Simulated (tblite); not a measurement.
Cs2Pt: GFN2-xTB, run from Python

These are simulated results from tblite 0.8.0, not measurements. The cell began as a database structure and was relaxed with r2SCAN in plane waves (unnamed code). All runs are without spin polarisation.

Space group P6_3/mmc (No. 194), hexagonal; conventional cell a = 5.771 Å, c = 7.915 Å, 38.05 Å³ an atom. Around Cs lie 5 Pt at 3.33–3.96 Å and 6 Cs at 3.88 Å; around Cs lie 8 Cs at 3.88–3.96 Å and 6 Pt at 3.88 Å; around Pt lie 11 Cs at 3.33–3.96 Å.

tblite solves periodic systems at the zone centre alone, so the script builds a cluster of 2×2×1 conventional cells (24 atoms), which folds in a coarse mesh of k points.

Input script:

```python
import json
from ase import Atoms
from ase.build import make_supercell
from ase.units import Bohr, GPa, Hartree
from tblite.interface import Calculator

atoms = Atoms(['Cs', 'Cs', 'Cs', 'Cs', 'Pt', 'Pt'],
              cell=[[5.77088308, 0.0, 0.0], [-2.88544154, 4.99773135, 0.0], [0.0, 0.0, 7.91526489]],
              scaled_positions=[[0.666666667, 0.333333333, 0.25], [0.333333333, 0.666666667, 0.75], [0.0, 0.0, 0.0], [0.0, 0.0, 0.5], [0.666666667, 0.333333333, 0.75], [0.333333333, 0.666666667, 0.25]],
              pbc=True)
cluster = make_supercell(atoms, [[2, 0, 0], [0, 2, 0], [0, 0, 1]])
calc = Calculator('GFN2-xTB', cluster.numbers, cluster.positions / Bohr, lattice=cluster.cell[:] / Bohr, periodic=cluster.pbc)
calc.set('temperature', 0.02 / Hartree)
calc.set('max-iter', 150)
res = calc.singlepoint()
levels = res.get('orbital-energies') * Hartree
nv = round(res.get('orbital-occupations').sum() / 2)
cells = len(cluster) // len(atoms)
out = {'energy_per_cell': res.get('energy') * Hartree / cells, 'homo': levels[nv - 1], 'lumo': levels[nv],
       'stress': (-res.get('virial') * Hartree / cluster.get_volume() / GPa).tolist(), 'charges': res.get('charges')[:len(atoms)].tolist(), 'electrons': 2 * nv / cells}
json.dump(out, open('results.json', 'w'))
for key, value in out.items():
    print(key, value)
```

Command: `python run.py`. It took 2.4 s on 1 thread of Arm Neoverse V1, on a shared host, peak memory 0.11 GiB.

Output:

```
------------------------------------------------------------
  cycle        total energy    energy error   density error
------------------------------------------------------------
      1     -32.11576392633  -3.2457375E+01   1.9062391E+00
      2     -30.58226336640   1.5335006E+00   1.2453745E+00
      3     -35.59413819950  -5.0118748E+00   4.4028474E-01
      4     -38.61704089368  -3.0229027E+00   6.3974288E-01
      5     -38.29522907638   3.2181182E-01   2.7757294E-01
      6     -38.21724097058   7.7988106E-02   3.0624863E-01
      7     -35.58013913263   2.6371018E+00   1.1288117E+00
      8     -35.62376774238  -4.3628610E-02   9.6704520E-01
      9     -33.29705957596   2.3267082E+00   9.1051555E-01
     10     -30.53000000473   2.7670596E+00   9.9402434E-01
     11     -35.91463042164  -5.3846304E+00   8.5119245E-01
     12     -36.29109340784  -3.7646299E-01   7.9729214E-01
     13     -32.55595102831   3.7351424E+00   8.8854893E-01
     14     -35.04486035112  -2.4889093E+00   8.1015453E-01
     15     -32.94982755413   2.0950328E+00   8.8165688E-01
     16     -32.14605102005   8.0377653E-01   8.6517193E-01
     17     -32.33117280893  -1.8512179E-01   8.3208774E-01
     18     -33.91138679626  -1.5802140E+00   8.0844584E-01
     19     -30.58512902428   3.3262578E+00   9.9671019E-01
     20     -30.66430738293  -7.9178359E-02   9.9096475E-01
     21     -30.27565564338   3.8865174E-01   1.0430313E+00
     22     -31.17681314039  -9.0115750E-01   9.5717819E-01
     23     -37.96918546993  -6.7923723E+00   5.2161081E-01
     24     -38.14745443066  -1.7826896E-01   3.1787111E-01
     25     -37.50568317974   6.4177125E-01   5.1357455E-01
     26     -38.42707792592  -9.2139475E-01   4.0032800E-01
     27     -38.32527230784   1.0180562E-01   3.4372039E-01
     28     -38.33490491016  -9.6326023E-03   4.2119777E-01
     29     -38.53329815480  -1.9839324E-01   4.1309282E-01
     30     -38.51412303660   1.9175118E-02   4.2119572E-01
     31     -38.48375263283   3.0370404E-02   4.2208517E-01
     32     -38.51738603323  -3.3633400E-02   4.2027697E-01
     33     -38.61363151916  -9.6245486E-02   3.6346689E-01
     34     -38.61023568921   3.3958299E-03   3.6047389E-01
     35     -38.55371212703   5.6523562E-02   3.6610863E-01
     36     -38.58036749726  -2.6655370E-02   3.7140166E-01
     37     -38.55677093758   2.3596560E-02   3.5056811E-01
     38     -38.52168277825   3.5088159E-02   3.3595337E-01
     39     -38.54902306830  -2.7340290E-02   3.3397952E-01
     40     -38.62098374151  -7.1960673E-02   3.5399268E-01
     41     -38.63090236961  -9.9186281E-03   3.3938107E-01
     42     -38.66644116143  -3.5538792E-02   3.2269894E-01
     43     -38.66955966485  -3.1185034E-03   3.0106195E-01
     44     -38.66927682779   2.8283706E-04   3.0145715E-01
     45     -38.67344224617  -4.1654184E-03   2.9261877E-01
     46     -38.68503806093  -1.1595815E-02   2.6777982E-01
     47     -38.68222267438   2.8153865E-03   2.7650072E-01
     48     -38.68068842143   1.5342530E-03   2.7488077E-01
     49     -38.67950504036   1.1833811E-03   2.7701073E-01
     50     -38.68216091335  -2.6558730E-03   2.6560707E-01
[... 5 lines left out ...]
     56     -38.70206725266  -4.0213192E-03   1.9826398E-01
     57     -38.70464344829  -2.5761956E-03   1.8263840E-01
     58     -38.70324901987   1.3944284E-03   1.5457693E-01
     59     -38.69720983178   6.0391881E-03   1.1790468E-01
     60     -38.69725685718  -4.7025405E-05   1.1691306E-01
     61     -38.69806095378  -8.0409660E-04   1.0601293E-01
     62     -38.69533057803   2.7303757E-03   1.0539405E-01
     63     -38.69522624078   1.0433725E-04   1.0601340E-01
     64     -38.69880745273  -3.5812119E-03   1.0193281E-01
     65     -38.69788303892   9.2441381E-04   1.0222454E-01
     66     -38.69933728587  -1.4542470E-03   1.0162142E-01
     67     -38.69967922553  -3.4193965E-04   9.8644641E-02
     68     -38.69960652381   7.2701714E-05   9.8409570E-02
     69     -38.70198703149  -2.3805077E-03   9.0405417E-02
     70     -38.70247122850  -4.8419701E-04   8.7339502E-02
     71     -38.70199231154   4.7891696E-04   8.7512974E-02
     72     -38.70237030397  -3.7799243E-04   8.8119255E-02
     73     -38.70430874555  -1.9384416E-03   8.6074676E-02
     74     -38.70547575879  -1.1670132E-03   8.5541348E-02
     75     -38.70448180221   9.9395658E-04   8.5443672E-02
     76     -38.70758949751  -3.1076953E-03   8.8446495E-02
     77     -38.70990394870  -2.3144512E-03   8.3107224E-02
     78     -38.70927574422   6.2820448E-04   8.3612026E-02
     79     -38.70934725824  -7.1514027E-05   8.3038852E-02
     80     -38.70940897151  -6.1713270E-05   8.2995745E-02
     81     -38.71048046984  -1.0714983E-03   8.0808929E-02
     82     -38.71146946563  -9.8899579E-04   7.5435342E-02
     83     -38.71098336873   4.8609690E-04   7.7713877E-02
     84     -38.70965544150   1.3279272E-03   7.8580539E-02
     85     -38.70947323659   1.8220491E-04   7.9347304E-02
     86     -38.70996715075  -4.9391416E-04   7.9212921E-02
     87     -38.70995489954   1.2251209E-05   7.9180037E-02
     88     -38.71074782582  -7.9292628E-04   7.8176124E-02
     89     -38.71204401606  -1.2961902E-03   7.7727335E-02
     90     -38.71410307041  -2.0590544E-03   7.6241198E-02
     91     -38.71495286007  -8.4978966E-04   7.4384253E-02
     92     -38.71493460656   1.8253513E-05   7.3855346E-02
     93     -38.71714204581  -2.2074393E-03   7.0972671E-02
     94     -38.71827394350  -1.1318977E-03   6.9145106E-02
     95     -38.71972157102  -1.4476275E-03   6.3672194E-02
     96     -38.72066879555  -9.4722454E-04   6.3057754E-02
     97     -38.72062541989   4.3375660E-05   6.3008486E-02
     98     -38.72159960912  -9.7418923E-04   5.9594073E-02
     99     -38.72091702356   6.8258556E-04   5.5664195E-02
    100     -38.72092644588  -9.4223174E-06   5.5550349E-02
    101     -38.71808884858   2.8375973E-03   5.5841468E-02
    102     -38.72020447860  -2.1156300E-03   5.6515063E-02
    103     -38.72066888133  -4.6440274E-04   6.0676385E-02
    104     -38.72047350962   1.9537172E-04   6.1261231E-02
    105     -38.71931884205   1.1546676E-03   6.7077657E-02
    106     -38.72110361012  -1.7847681E-03   6.5387009E-02
    107     -38.72140424885  -3.0063873E-04   6.3542794E-02
    108     -38.71943971364   1.9645352E-03   7.1132814E-02
    109     -38.71965289943  -2.1318579E-04   7.2750324E-02
    110     -38.72047808823  -8.2518880E-04   7.1643584E-02
    111     -38.72009719802   3.8089021E-04   7.4224395E-02
    112     -38.71857134934   1.5258487E-03   8.0093958E-02
    113     -38.71935511216  -7.8376283E-04   7.9608155E-02
    114     -38.71948855308  -1.3344092E-04   7.7956108E-02
    115     -38.72053429652  -1.0457434E-03   7.8262015E-02
    116     -38.72046576035   6.8536172E-05   7.8153792E-02
    117     -38.72116873282  -7.0297247E-04   7.9687705E-02
    118     -38.72266491361  -1.4961808E-03   7.6763999E-02
    119     -38.72264833841   1.6575199E-05   7.6868992E-02
    120     -38.72337076989  -7.2243148E-04   7.4908353E-02
    121     -38.72412676903  -7.5599914E-04   7.4471226E-02
    122     -38.72416955601  -4.2786984E-05   7.4289720E-02
    123     -38.72530594578  -1.1363898E-03   7.2325543E-02
    124     -38.72599140701  -6.8546123E-04   7.1239795E-02
    125     -38.72578638724   2.0501977E-04   7.1869955E-02
    126     -38.72588270536  -9.6318124E-05   7.2503879E-02
    127     -38.72618836135  -3.0565598E-04   7.1191816E-02
    128     -38.72618002104   8.3403128E-06   7.1080394E-02
    129     -38.72648769782  -3.0767678E-04   7.0290961E-02
    130     -38.72747959191  -9.9189410E-04   6.2774242E-02
    131     -38.72806554735  -5.8595544E-04   5.8864123E-02
    132     -38.72833760196  -2.7205461E-04   5.7621983E-02
    133     -38.72799442615   3.4317581E-04   5.5430702E-02
    134     -38.72765703481   3.3739134E-04   5.5333070E-02
    135     -38.72741273662   2.4429819E-04   5.6313692E-02
    136     -38.72711512222   2.9761441E-04   5.7142345E-02
    137     -38.72698883695   1.2628526E-04   5.7380997E-02
    138     -38.72701314634  -2.4309383E-05   5.7173162E-02
    139     -38.72710021026  -8.7063925E-05   5.6927959E-02
    140     -38.72709723106   2.9792070E-06   5.6742469E-02
    141     -38.72715951072  -6.2279664E-05   5.6470232E-02
    142     -38.72688598114   2.7352958E-04   5.7305695E-02
    143     -38.72675480603   1.3117511E-04   5.7829450E-02
    144     -38.72713997081  -3.8516479E-04   5.5872324E-02
    145     -38.72683719471   3.0277610E-04   5.4220889E-02
    146     -38.72683368953   3.5051802E-06   5.4198580E-02
    147     -38.72682826614   5.4233993E-06   5.4265968E-02
    148     -38.72678352681   4.4739323E-05   5.3953324E-02
    149     -38.72662298599   1.6054082E-04   5.4007304E-02
    150     -38.72661858624   4.3997457E-06   5.4059569E-02
------------------------------------------------------------

 total:                                   1.793 sec
tblite.exceptions.TBLiteRuntimeError: SCF not converged in 150 cycles
```

The self-consistent cycle didn't converge within its limit, so this run gives no property of the crystal.

xTB was fitted mostly to molecules, and a small cluster samples few k points, so gaps, pressures and kinks along a curve can be far from a solid's.

Spin-orbit coupling is left out, which matters wherever the heavy atoms make up the band edges.
